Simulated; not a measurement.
Here is a calculation.

The input input.yaml:

```yaml
crystal:
  lattice:
    - [3.73316759, -3.71108637, 0.0]
    - [3.73316759, 3.71108637, 0.0]
    - [0.0, 0.0, 4.30699767]
  atoms:
    - { symbol: I, position: [0.216526, 0.775883, 0.249092] }
    - { symbol: I, position: [0.770597, 0.240427, 0.750042] }
    - { symbol: Cu, position: [0.585949, 0.416252, 0.24138] }
    - { symbol: Cu, position: [0.411427, 0.589095, 0.760577] }
hamiltonian:
  xc: pbe
  pseudopotentials: { kind: paw }
kpoints:
  mp_grid: { grid: [5, 5, 6] }
scf:
  occupations: { method: fermi_dirac, width: 0.05 }
output:
  forces: true
  stress: true
  eigenvalues: true
```

Potentials or basis: built-in PAW.

Command:

```sh
$ dft run input.yaml --threads 2 --pin off --max-ram 5120MiB --backend cpu --events-out ev --progress --plain --runs-dir out
```

Task: Estimate the largest force.

Result: 0.532 eV/Å.

Task: What does it give for the pressure?

Result: 0.9 GPa.

Task: Predict the band gap on the k mesh.

Result: 0.92 eV, direct.

Forces on the atoms (eV/Å):
```
I    0.048 -0.137  0.210
I   -0.044 -0.162 -0.232
Cu   0.000  0.295  0.443
Cu  -0.004  0.004 -0.421
```

Caveat: odd divisions of the mesh miss points on the zone boundary, where band edges often lie, so the gap on the mesh can be too wide; spin-orbit coupling is left out, which moves the levels of the heavy elements. A k mesh can miss the band edges.

Timing: the PBE single point behind this (4 atoms in its input) took 21 s (wall time) on 2 threads of Arm Neoverse V1, with a peak memory of 0.54 GiB. The host was shared, so the time is rough. The program was a development build.
